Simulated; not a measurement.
TeH6O6: what each run costs

Cell: 13 atoms, space group P1, a = 5.455 Å, b = 5.530 Å, c = 5.727 Å, α = 116.17°, β = 116.41°, γ = 91.15°.

All runs are DFT with the program on 1 thread of Arm Neoverse V2 (aarch64; 8 cores open to the job, memory cap 2.5 GiB, no GPU), a shared host.

Task: Rank the runs by wall time, shortest first.
A. single point, PBE with spin–orbit coupling, 420 eV, 5×4×5 k-points, smearing 0.02 eV
B. single point, PBE, 420 eV, 5×4×5 k-points, smearing 0.02 eV
C. single point, r2SCAN, 500 eV, 5×4×5 k-points, smearing 0.02 eV

Result: B (35 s, 0.49 GiB), C (78 s, 0.77 GiB), A (3.9 min, 1.3 GiB).
